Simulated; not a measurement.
What a change of settings does to a run on HgS

The cell is COD entry 1011368, as deposited and not checked against the literature; nothing was relaxed. The listed cell was then made from it by scaling, straining or moving an atom.

First run: DFT, PBE, all-electron PAW with datasets made for the crystal, scalar-relativistic.

Command: `dft run input.yaml --threads 1 --pin off --max-ram 2048MiB --backend cpu --events-out ev --progress --plain --runs-dir out` The run took 23 s on 1 thread of AMD EPYC 7R43 64-Core Processor (Zen 3) (shared host), peak memory 0.83 GiB.

```yaml
crystal:
  lattice:
    - [0.0, 2.929, 2.929]
    - [2.929, 0.0, 2.929]
    - [2.929, 2.929, 0.0]
  atoms:
    - { symbol: Hg, position: [0.0, 0.0, 0.0482830318] }
    - { symbol: S, position: [0.75, 0.75, 0.75] }
kpoints:
  mp_grid: { grid: [8, 8, 8] }
scf:
  occupations: { method: fermi_dirac, width: 0.02 }
hamiltonian:
  xc: pbe
  pseudopotentials: { kind: all_electron, datasets: crystal }
output:
  forces: true
  stress: true
  eigenvalues: true
  efg: { contact_densities: true }
```

Result: converged; pressure 4.95 GPa; largest force 0.831 eV/Å; gap on the k mesh 0.08 eV; 8 SCF iterations.

No spin–orbit coupling, which matters for the heavy atoms here.

The input is then changed:

```diff
@@ -10,5 +10,6 @@
   mp_grid: { grid: [8, 8, 8] }
 scf:
-  occupations: { method: fermi_dirac, width: 0.02 }
+  occupations: { method: methfessel_paxton, width: 0.05 }
+  algorithm: density_mixing
 hamiltonian:
   xc: pbe
```

(1) What does the second run give?

Results:

(1) It converged; energy at zero smearing 0.0 meV/atom from the first run; pressure 4.94 GPa; largest force 0.830 eV/Å; gap on the k mesh 0.08 eV; 8 SCF iterations.
